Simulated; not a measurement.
## CrB2: the effect of target pressure

CrB2:

```xyz
3
Lattice="2.9700 0.0000 0.0000 -1.4850 2.5721 0.0000 0.0000 0.0000 3.0700" Properties=species:S:1:pos:R:3 pbc="T T T"
Cr    0.0000    0.0000    0.0000
B     1.4850    0.8574    1.5350
B     0.0000    1.7147    1.5350
```

Alike in all runs:

```yaml
Program: an electronic-structure code
Task: relaxation of cell and atoms
Functional: PBEsol
Potentials_or_basis: built-in PAW
Cutoff: "420 eV (not typed: the program's choice for these potentials)"
k_mesh: 10 × 10 × 9
Occupations: fermi-dirac, width 0.05 eV
Spin: collinear spin, ferromagnetic start
Starting_moments: "[3.0, 0.0, 0.0] μB"
```

Each run relaxes the cell or the atoms first.

Task: One run gave: relaxed volume 6.91 Å³/atom; moment 0.26 μB. Which target pressure did it use?
A. 10 GPa
B. 20 GPa
C. 0 GPa
D. 5 GPa
E. 2 GPa

Result: B.

```csv
target pressure,relaxed volume (Å³/atom),moment (μB)
0 GPa,7.36,0.53
2 GPa,7.31,0.50
5 GPa,7.23,0.46
10 GPa,7.11,0.39
20 GPa,6.91,0.26
```

Caveats: the plane-wave basis is chosen anew once the cell has moved, so the energies of steps on either side of that aren't comparable; the PAW data sets come from PBE, with cores solved anew for the run's functional, which leaves a small shift of forces and pressure; a cell with one magnetic atom can't hold antiferromagnetic order, which such compounds often take (some runs); the starting moments weren't kept (some runs).

Run times: 5 timed runs behind this (PBEsol cell relaxation; inputs of 3 atoms) took 23 to 27 s of wall time each (median 24 s), on 2 threads of Arm Neoverse V1. Launch command: `dft run input.yaml --threads 2 --pin off --max-ram 5632MiB --backend cpu --events-out ev --progress --plain --runs-dir out`. The hosts were shared, so the times are rough. The program was a development build.
